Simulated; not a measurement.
## What is wrong with this input? (Al3Ru2)

Intended: Al3Ru2, PBEsol, plane waves and PAW. The input:

```yaml
crystal:
  lattice:
    - [-1.538900875, 1.538900875, 7.14310203]
    - [1.538900875, -1.538900875, 7.14310203]
    - [1.538900875, 1.538900875, -7.14310203]
  atoms:
    - { symbol: Al, position: [0.0, 0.0, 0.0] }
    - { symbol: Al, position: [0.80618462, 0.80618462, 0.0] }
    - { symbol: Al, position: [0.19381538, 0.19381538, 0.0] }
    - { symbol: Ru, position: [0.60586857, 0.60586857, 0.0] }
    - { symbol: Ru, position: [0.39413143, 0.39413143, 0.0] }
basis:
  ecutwfc: 420
kpoints:
  mp_grid: { grid: [16, 16, 16] }
hamiltonian:
  xc: pbesol
  hubbard: { sites: [{ species: Fe, l: d, u_eff: 4.0 }] }
scf:
  occupations: { method: gaussian, width: 0.1 }
output:
  forces: true
  stress: true
  eigenvalues: true
```

Command:

```bash
dft run input.yaml --threads 1 --pin off --max-ram 2560MiB --backend cpu --events-out ev --progress --plain --runs-dir out
```

From the log:

```text
Error: inconsistent input (hamiltonian.hubbard.sites[].species, crystal.atoms): hamiltonian.hubbard: Fe is not a species of this cell
```

Task: What is the cause?
A. Too few SCF iterations allowed
B. Lattice vectors in bohr read as angstrom
C. A Hubbard U on a species that isn't in the cell
D. A relaxation cut at too few steps
E. An SCF threshold too tight for the iterations allowed

Result: C. The entry names no atom of the cell. The cure is the entry removed.

The change to the input:

```diff
 hamiltonian:
-  hubbard: { sites: [{ species: Fe, l: d, u_eff: 4.0 }] }
```

Result of the mended run: a pressure of -1.03 GPa, a largest force of 0.032 eV/Å.

Time of the mended run: 30 s on 1 thread of Arm Neoverse V2, with other jobs on the host, peak memory 0.64 GiB.